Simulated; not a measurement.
**LuAu2: convergence with k mesh**

Crystal: LuAu2.

```
Au Lu
1.0
    -1.82247    1.82247    4.44871
     1.82247   -1.82247    4.44871
     1.82247    1.82247   -4.44871
Au Lu
2 1
Direct
  0.33606 0.33606 0.00000
  0.66394 0.66394 0.00000
  0.00000 0.00000 0.00000
```

The cell comes from a database or a generator and needn't be the stable form of this composition.

- Program: an electronic-structure code
- Task: convergence study
- Functional: LDA
- Potentials or basis: built-in PAW
- Cutoff: 420 eV (not typed: the program's choice for these potentials)
- k mesh: 3 × 3 × 3
- Occupations: gaussian, width 0.05 eV
- Spin: no spin polarisation

These are the settings of the first run; the series varies k mesh, with any setting tied to it.

Hardware: 2 threads of AMD EPYC 9R45 96-Core Processor (Zen 5) (shared host).

```tsv
k mesh	energy less the tightest run, at zero smearing (meV/atom)	pressure (GPa)	largest force (eV/Å)	SCF cycles	CPU time (s)	peak memory (GiB)
3 × 3 × 3	84.64	-6.95	0.066	7	0.56	0.38
4 × 4 × 4	14.67	-6.74	0.075	7	1.5	0.4
5 × 5 × 5	-4.78	-6.66	0.069	8	0.99	0.38
6 × 6 × 6	-0.44	-6.51	0.055	7	2.1	0.43
7 × 7 × 7	1.57	-6.49	0.044	7	1.7	0.45
9 × 9 × 9	-0.34	-6.49	0.045	7	3	0.49
12 × 12 × 12	0.11	-6.59	0.042	7	6.1	0.6
14 × 14 × 14	0.62	-6.51	0.051	7	9.8	0.69
17 × 17 × 17	0.00	-6.53	0.048	7	15	0.89
```

Against the tightest run, the energy stays within 1 meV/atom from 9 × 9 × 9 on; the pressure stays within 0.1 GPa from 6 × 6 × 6 on; the largest force stays within 0.005 eV/Å from 14 × 14 × 14 on. Meshes of other sizes hit other points, so gaps and Fermi surfaces needn't settle smoothly. The tightest run that finished is the yardstick and may itself not be fully converged.

Caveat, for the tightest run too: the PAW data sets come from PBE, with cores solved anew for the run's functional, which leaves a small shift of forces and pressure. Spin-orbit coupling is left out, which matters for the levels of Au, Lu.
